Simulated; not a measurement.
Input and command of a calculation (plane waves; scalar-relativistic PAW potentials unless the input names others):

```yaml
crystal:
  lattice:
    - [4.5419265331, 0.0, 0.0]
    - [0.0, 4.5419265331, 0.0]
    - [0.0, 0.0, 3.1784804235]
  atoms:
    - { symbol: Ir, position: [0.0, 0.0, 0.0] }
    - { symbol: Ir, position: [0.5, 0.5, 0.5] }
    - { symbol: O, position: [0.3083280482, 0.3083280482, 0.0] }
    - { symbol: O, position: [0.1916719518, 0.8083280482, 0.5] }
    - { symbol: O, position: [0.6916719518, 0.6916719518, 0.0] }
    - { symbol: O, position: [0.8083280482, 0.1916719518, 0.5] }
basis:
  ecutwfc: "30 meV"
kpoints:
  mp_grid: { grid: [8, 8, 12] }
hamiltonian:
  xc: r2scan
scf:
  occupations: { method: gaussian, width: 0.1 }
  max_iter: 100
output:
  forces: true
  eigenvalues: true
  stress: true
```

```bash
dft run input.yaml --threads 2 --pin off --max-ram 5120MiB --backend cpu --events-out ev --progress --plain --runs-dir out
```

Will this input run?

The program refuses it, because of a cutoff in the wrong unit (basis.ecutwfc: 500 → "30 meV"). With the sound run's settings it is accepted.

Abridged log:
```
Error: inconsistent input (basis.ecutwfc, kpoints): the smallest per-k basis holds n_pw = 0 plane waves (k-point 1, counted from 0 among those solved) but the deck needs at least 30 band(s) per channel, and no run solves more bands than the smallest per-k basis has plane waves; raise basis.ecutwfc until the smallest per-k basis, which caps the automatic band count, holds at least 30 plane waves
```